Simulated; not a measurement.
LiInF₄ — ¹¹³In NMR of the central transition

Cell: a COD entry whose atoms were relaxed with PBE, the cell held.

Space group Pbcn (No. 60); a = 4.7520, b = 11.7210, c = 4.9710 Å.

| site | Wyckoff | site symmetry | x | y | z |
| --- | --- | --- | --- | --- | --- |
| Li | 4c | .2. | 0.0000 | 0.0556 | 0.2500 |
| In | 4c | .2. | 0.0000 | 0.3329 | 0.2500 |
| F9 | 8d | 1 | 0.2640 | 0.4450 | 0.4342 |
| F17 | 8d | 1 | 0.2283 | 0.1906 | 0.4127 |

One atom of each set is listed.

All values are calculated (DFT, PBE, plane waves and PAW, scalar-relativistic, 420 eV cutoff, Γ-centred 5×2×4 k-points, Fermi–Dirac smearing 0.02 eV), not measured.

¹¹³In has I = 9/2 and Q = 761.0 mb (Pyykkö 2018); at 16.4 T its Larmor frequency is ν₀ = 153.6 MHz (from the bare nuclear moment; shielding lowers the observed one by a per cent or two). Only the quadrupole interaction is simulated: positions count from each site's isotropic chemical shift, and shift anisotropy, dipolar and J coupling are left out.

Task: Simulate the second-order pattern (static powder, Gaussian broadening 30 kHz) of site In (6 F at 2.03–2.15 Å).

Result: The calculation gives C_Q = 105 MHz and η = 0.58, so ν_Q = 4.38 MHz and the centre of gravity lies at -723 ppm (-111 kHz).

(offset (kHz), height): (-569.7, 0), (-531.4, 14), (-493.1, 39), (-454.9, 42), (-416.6, 44), (-378.3, 46), (-340.0, 50), (-301.8, 53), (-263.5, 58), (-225.2, 65), (-186.9, 76), (-148.7, 100), (-110.4, 90), (-72.1, 78), (-33.8, 75), (4.4, 74), (42.7, 68), (81.0, 85), (119.3, 94), (157.5, 48), (195.8, 40), (234.1, 36), (272.4, 13), (310.6, 0)

Without spin–orbit coupling (the program notes it for In) the gradients can shift by some per cent, and by up to a factor of two, as the program warns.

The relaxation (4 steps) took 1.9 min of wall time (2 min of CPU time) and 0.81 GiB at its peak, on 1 thread of Arm Neoverse V2 (aarch64; 8 cores open to the job, memory cap 3.0 GiB, no GPU), a shared host with a load of 0.5 a core.
